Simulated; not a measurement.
## BeCo, one cell by several methods

```
CELL_PARAMETERS angstrom
2.60600 0.00000 0.00000
0.00000 2.60600 0.00000
0.00000 0.00000 2.60600
ATOMIC_POSITIONS crystal
Be 0.00000 0.00000 0.00000
Co 0.50000 0.50000 0.50000
```

Atoms are numbered in the order listed.

The geometry is COD entry 9008806, unchecked; take it as a test cell.

Methods: DFT, PBE, PAW with the program's default frozen-core files, fully relativistic files with spin-orbit coupling; DFT, PBE, all-electron LAPW, Dirac equation with spin-orbit coupling.

For PAW: a Γ-centred 14×14×14 k mesh, Fermi–Dirac smearing of 0.05 eV, cutoff 420 eV, spin-polarised from start moments Co2 2 μB, magnetisation along z, ending with a spin moment of 0.38 μB in the cell. LAPW targets a basis error of 0.5 meV/atom. The runs share mesh, smearing and spin set-up. Plane-wave (PAW) pressures include the program's estimate of the Pulay term.

Stress and pressure are positive in compression.

Levels count from the Fermi level.

```csv
quantity,PAW,LAPW
pressure (GPa),?,?
moment of the cell (μB),0.379,0.379
highest filled level at R (eV),-3.700,-3.699
lowest empty level at R (eV),0.495,0.496
highest filled level at Γ (eV),-0.239,-0.242
lowest empty level at Γ (eV),0.164,0.165
```

Task: Give the missing entry: row "pressure (GPa)", column "PAW".

Result: -2.90.

Task: What belongs in the row "pressure (GPa)", column "LAPW"?

Result: -2.96.

Of two timed runs behind this (inputs of 2 atoms), the shorter took 95 s of wall time and the longer 10 min, on one thread (processor not recorded). The program was a development build.
